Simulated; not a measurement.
InAgTe2, space group P-4m2, the levels without and with spin-orbit coupling

Computed with the program's Python interface.

Notebook, run cell by cell (the value of a cell's last expression is shown):

```python
from dataclasses import dataclass

import dft as az
```

```python
@dataclass(frozen=True)
class RunConfig:
    functional: str = 'lda'
    ecut: int = 510
    k_spacing: float = 0.29
    smearing_width: float = 0.1


settings = RunConfig()
```

```python
system = (
    az.Lattice.from_parameters(4.563123, 4.563123, 6.539471, alpha=90, beta=90, gamma=90)
    .space_group(115, hermann_mauguin='P-4m2')
    .atom('In', (0.5, 0.5, 0.5))
    .atom('Ag', (0.0, 0.0, 0.0))
    .atom('Te', (0.0, 0.5, 0.243288))
)
```

```python
system.resolved().sites[-1]
```

    Site(symbol='Te', position=(0.5, 0.0, 0.756712), moment=None, axis=None, held=None, saved=None)

```python
model = (
    system.calculation()
    .functional(settings.functional)
    .basis(settings.ecut)
    .kpoints(spacing=settings.k_spacing)
    .occupations(az.OccupationsMethod.METHFESSEL_PAXTON, width=settings.smearing_width)
    .band_table()
)
for label, variant in (('scalar-relativistic', model), ('spin-orbit', model.spin(soc=True))):
    r = variant.run(threads=1).report
    zero = r['band_edges_ev'][0] if r.get('band_edges_ev') else r['fermi_energy_ev']
    near = [round(e - zero, 3) for e in r['eigenvalues_ev'][0] if abs(e - zero) < 3]
    print(label)
    print('  band edges (eV):', [round(e, 3) for e in r.get('band_edges_ev') or []] or 'none reported')
    print('  levels at k =', r['kpoints_frac'][0], 'within 3 eV of the zero:', near)
```

    scalar-relativistic
      band edges (eV): none reported
      levels at k = [0.0, 0.0, 0.0] within 3 eV of the zero: [-2.446, -2.446, -0.297, -0.164, 0.005, 0.005, 1.724, 2.551]
    spin-orbit
      band edges (eV): none reported
      levels at k = [0.0, 0.0, 0.0] within 3 eV of the zero: [-2.774, -2.774, -2.538, -2.538, -0.69, -0.69, -0.468, -0.468, -0.044, -0.044, 0.039, 0.039, 1.534, 1.534, 2.365, 2.365]

Cold and Methfessel-Paxton smearing aren't meant for a gap as narrow as their width. The computed bands are complete only to about 4.3 eV above the Fermi level. This cell is a computed structure, which may not be the phase found in nature. Gaps and levels are Kohn-Sham values on a finite set of k-points. With spin-orbit coupling each level holds one electron and, with inversion or at time-reversal points, comes in pairs; a window in energy can cut a split set. Processor time in the engine: 44 s on 1 thread of Intel(R) Xeon(R) Processor @ 2.30GHz, on a shared host, peak memory 1.1 GiB.
